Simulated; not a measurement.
Starting structure of a cell relaxation (symmetry kept):

```
K Cr Se
1.0
     1.90074    1.09739    7.39220
    -1.90074    1.09739    7.39220
     0.00000   -2.19478    7.39220
K Cr Se
1 1 2
Direct
  0.00000 0.00000 0.00000
  0.50000 0.50000 0.50000
  0.77277 0.77277 0.77277
  0.22723 0.22723 0.22723
```

Level of theory: DFT r2SCAN, scalar-relativistic, plane waves, PAW.

Settings: cutoff 500 eV, Γ-centred mesh 9×9×9 on the computed 4-atom cell, Gaussian smearing of 0.02 eV; collinear spin from starting moments 0 3.28 -0.11 -0.11 μB.

Task: What does it relax to?

Result: The volume rises by 0.39 Å³/atom to 23.52 Å³/atom, and the energy falls by 1.4 meV/atom. The cell ends with a moment of 3.00 μB (only this magnetic start was tried). Final structure:
```
CELL_PARAMETERS angstrom
1.91724 1.10692 7.38845
-1.91724 1.10692 7.38845
0.00000 -2.21384 7.38845
ATOMIC_POSITIONS crystal
K 0.00000 0.00000 0.00000
Cr 0.50000 0.50000 0.50000
Se 0.77304 0.77304 0.77304
Se 0.22696 0.22696 0.22696
```

The state reached may not be the lowest one. The cell holds one magnetic atom, so it can only be ferromagnetic; an antiferromagnetic order may lie lower.

Timing: the r2SCAN cell relaxation behind this (4 atoms in its input) needed 6.2 min of wall time on one thread (processor not recorded). The program was a development build.
